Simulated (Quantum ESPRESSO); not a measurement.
CdO2: equation of state with PBE

The system is CdO2.

```
CELL_PARAMETERS angstrom
3.47623 0.00000 0.00000
-1.73811 3.01050 0.00000
0.00000 0.00000 4.14808
ATOMIC_POSITIONS crystal
Cd 0.00000 0.00000 0.00000
O 0.33333 0.66667 0.24422
O 0.66667 0.33333 0.75578
```

The cell comes from a database or a generator and needn't be the stable form of this composition.

```
Program             : Quantum ESPRESSO 7.5
Task                : equation of state
Functional          : PBE
Potentials or basis : SSSP 1.3 efficiency PBE
Cutoff              : 816 eV
Density cutoff      : 6531 eV
k mesh              : 9 × 9 × 7
Occupations         : fermi-dirac, width 0.05 eV
Spin                : no spin polarisation
```

| Quantity | Value |
| --- | --- |
| Equilibrium volume | 13.64 Å³/atom (rough: see the caveat) |
| Bulk modulus at fixed shape and positions | 99 GPa (rough) |

Energy against volume, from the lowest point:
```tsv
volume (Å³/atom)	energy (meV/atom)
13.602	0.00
13.891	1.36
14.181	6.09
14.470	13.79
14.760	24.09
15.049	36.66
15.338	51.24
```

All runs of the series together: 5.1 min on 1 thread of Arm Neoverse V2, with other jobs on the host.

Caveat: the minimum lies near or beyond the end of the volumes run; the cell was scaled at fixed shape and fractional positions, which overstates the stiffness of a crystal with free parameters, most of all of layers and chains.
